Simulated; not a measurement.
# GaP: the cost of one run

Program: an electronic-structure code. Level of theory: DFT PBE, scalar-relativistic, plane waves, PAW. These are calculated values, not measurements.

## 1. Starting point

It takes space group F-43m (No. 216, cubic). Conventional cell: a = 5.505 Å, b = 5.505 Å, c = 5.505 Å, α = 90.00°, β = 90.00°, γ = 90.00°. Around Ga (site symmetry -43m) lie 4 P at 2.38 Å. P (site symmetry -43m) is surrounded by 4 Ga at 2.38 Å.

Structure file:

```
CELL_PARAMETERS angstrom
0.00000 2.75254 2.75254
2.75254 0.00000 2.75254
2.75254 2.75254 0.00000
ATOMIC_POSITIONS crystal
Ga 0.00000 0.00000 0.00000
P 0.75000 0.75000 0.75000
```

It is the result of an earlier relaxation at this level (volume 20.85 Å³/atom; gap on the mesh: 1.58 eV).

## 2. What is varied

The energy is mapped over two homogeneous strains; x, y and z are the crystal's own axes (z along the conventional c), which in the input's Cartesian frame point along (1.00, 0.00, 0.00), (0.00, 0.00, -1.00), (0.00, 1.00, 0.00).

The axes are (1) engineering shear strain xy: 7 values from −22.0 %; (2) equal normal strain along x and y: 7 values from −4.00 %.

Nothing else is relaxed (fractional coordinates fixed). Energies count from the relaxed crystal. Points are written as (first, second).

## 3. Grid point (−22.0 %, −4.00 %)

Input file input.yaml:

```yaml
crystal:
  lattice:
    - [0.3027790492, 2.7525368112, 2.6424353388]
    - [2.945214388, 0.0, 2.945214388]
    - [2.6424353388, 2.7525368112, 0.3027790492]
  atoms:
    - { symbol: Ga, position: [0.0, 0.0, 0.0] }
    - { symbol: P, position: [0.75, 0.75, 0.75] }
basis:
  ecutwfc: 420
kpoints:
  mp_grid: { grid: [8, 8, 8] }
hamiltonian:
  xc: pbe
scf:
  occupations: { method: gaussian, width: 0.05 }
output:
  forces: true
  stress: true
  eigenvalues: true
```

Launch:

```
$ dft run input.yaml --threads 1 --pin off --max-ram 2048MiB --backend cpu --events-out ev --progress --plain --runs-dir out
```

**Question.** How long does this run take on 1 thread of Arm Neoverse N1, shared host, and how much memory does it need?

About 8.7 s, with a peak of 0.34 GiB.
